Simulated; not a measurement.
How settings move the results for Th

```yaml
crystal:
  lattice:
    - [-2.05500, 2.05500, 2.05500]
    - [2.05500, -2.05500, 2.05500]
    - [2.05500, 2.05500, -2.05500]
  atoms:
    - { symbol: Th, position: [0.00000, 0.00000, 0.00000] }
```

The conventional cell has a = 4.110 Å, b = 4.110 Å, c = 4.110 Å, α = 90.00°, β = 90.00°, γ = 90.00°. Th (atom 1) is surrounded by 8 Th at 3.56 Å.

The cell comes from COD entry 9008553, which wasn't checked; take it as a given geometry.

Spin–orbit coupling is left out, though it moves levels of the heavy atoms by tenths of an eV or more.

The calculation used DFT, PBE, PAW with the program's default frozen-core files, scalar-relativistic.

The runs use a Γ-centred 13×13×13 k mesh, Fermi–Dirac smearing of 0.03 eV, cutoff 420 eV, no spin polarisation. One setting is then changed at a time.

```tsv
k mesh	free energy less the base's (meV/atom)	P (GPa)
13×13×13 (base)	0.0	?
3×3×3	4.5	-6.29
6×6×6	3.8	-2.52
8×8×8	-4.4	-4.31
15×15×15	-1.2	?
```

Question: Give the missing entry: row "13×13×13 (base)", column "P (GPa)".

Answer: -3.71.

Question: What belongs in the row "15×15×15", column "P (GPa)"?

Answer: -3.32.

Run times: 5 timed runs behind this needed 1.6 to 8.7 s of wall time each (median 1.9 s), on one thread (processor not recorded). The program was a development build.
